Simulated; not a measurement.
Crystal: Th.

```
CELL_PARAMETERS angstrom
-2.05500 2.05500 2.05500
2.05500 -2.05500 2.05500
2.05500 2.05500 -2.05500
ATOMIC_POSITIONS crystal
Th 0.00000 0.00000 0.00000
```

This isn't the form of Th at room conditions, which is fcc.

- Program: an electronic-structure code
- Task: relaxation of cell and atoms
- Functional: revPBE
- Potentials or basis: built-in PAW
- Cutoff: 420 eV (not typed: the program's choice for these potentials)
- k mesh: 9 × 9 × 9
- Occupations: fermi-dirac, width 0.05 eV
- Spin: no spin polarisation

At the start: volume 34.71 Å³/atom.

Q: Where does the relaxation end?

A: It ends after 4 steps and the volume is 32.91 Å³/atom (-5.2 %); space group Im-3m (No. 229, to 0.05 Å).

The path:
```
step  energy change (eV)  largest force (eV/Å)  volume (Å³)
   1              0.0000                0.0000        34.71
   2             -0.0148                0.0000        32.70
   3             -0.0150                0.0000        32.91
   4             -0.0149                0.0000        32.91
```

Final structure:
```
CELL_PARAMETERS angstrom
-2.01877 2.01877 2.01877
2.01877 -2.01877 2.01877
2.01877 2.01877 -2.01877
ATOMIC_POSITIONS crystal
Th 0.00000 0.00000 0.00000
```

Caveat: the plane-wave basis is chosen anew once the cell has moved, so the energies of steps on either side of that aren't comparable; the PAW data sets come from PBE, with cores solved anew for the run's functional, which leaves a small shift of forces and pressure.

Run time: the revPBE cell relaxation behind this took 1.9 s of wall time on 2 threads of Arm Neoverse V2, with a peak memory of 0.29 GiB. Command: `dft run input.yaml --threads 2 --pin off --max-ram 5632MiB --backend cpu --events-out ev --progress --plain --runs-dir out`. The host was shared, and the program was a development build.
